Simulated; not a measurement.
TePd:

```
Te Pd
1.0
     4.15210    0.00000    0.00000
    -2.07605    3.59582    0.00000
     0.00000    0.00000    5.67190
Te Pd
2 2
Cartesian
  2.0761 1.1986 4.2539
  0.0000 2.3972 1.4180
  0.0000 0.0000 2.8359
  0.0000 0.0000 0.0000
```

| Item | Value |
| --- | --- |
| Program | unnamed code |
| Task | relaxation of cell and atoms |
| Functional | PBEsol |
| Dispersion | D4 |
| Potentials or basis | built-in PAW |
| Cutoff | 420 eV (not typed: the program's choice for these potentials) |
| k mesh | 7 × 7 × 5 |
| Occupations | fermi-dirac, width 0.05 eV |
| Spin | no spin polarisation |

At the start: volume 21.17 Å³/atom.

**Question.** How do energy, volume and symmetry change on relaxing?

**Answer.** It ends after 4 steps and the volume is 20.64 Å³/atom (-2.5 %); space group P6_3/mmc (No. 194, to 0.05 Å).

The path:
```
step  energy change (eV)  largest force (eV/Å)  volume (Å³)
   1              0.0000                0.0000        84.68
   2             -0.0219                0.0000        82.74
   3             -0.0222                0.0000        82.56
   4             -0.0215                0.0000        82.56
```

Final structure:
```xyz
4
Lattice="4.1328 0.0000 0.0000 -2.0664 3.5791 0.0000 0.0000 0.0000 5.5818" Properties=species:S:1:pos:R:3 pbc="T T T"
Te    2.0664    1.1930    4.1864
Te    0.0000    2.3860    1.3955
Pd    0.0000    0.0000    2.7909
Pd    0.0000    0.0000    0.0000
```

Caveat: the plane-wave basis is chosen anew once the cell has moved, so the energies of steps on either side of that aren't comparable; pairwise dispersion overbinds metals, which lowers pressure and volume; the PAW data sets come from PBE, with cores solved anew for the run's functional, which leaves a small shift of forces and pressure.

The PBEsol+D4 cell relaxation behind this (4 atoms in its input) took 6.5 s of wall time on 2 threads of Intel Xeon 6975P-C (Granite Rapids), with a peak memory of 0.45 GiB. Launch command: `dft run input.yaml --threads 2 --pin off --max-ram 5632MiB --backend cpu --events-out ev --progress --plain --runs-dir out`. The host was shared, so the time is rough. The program was a development build.
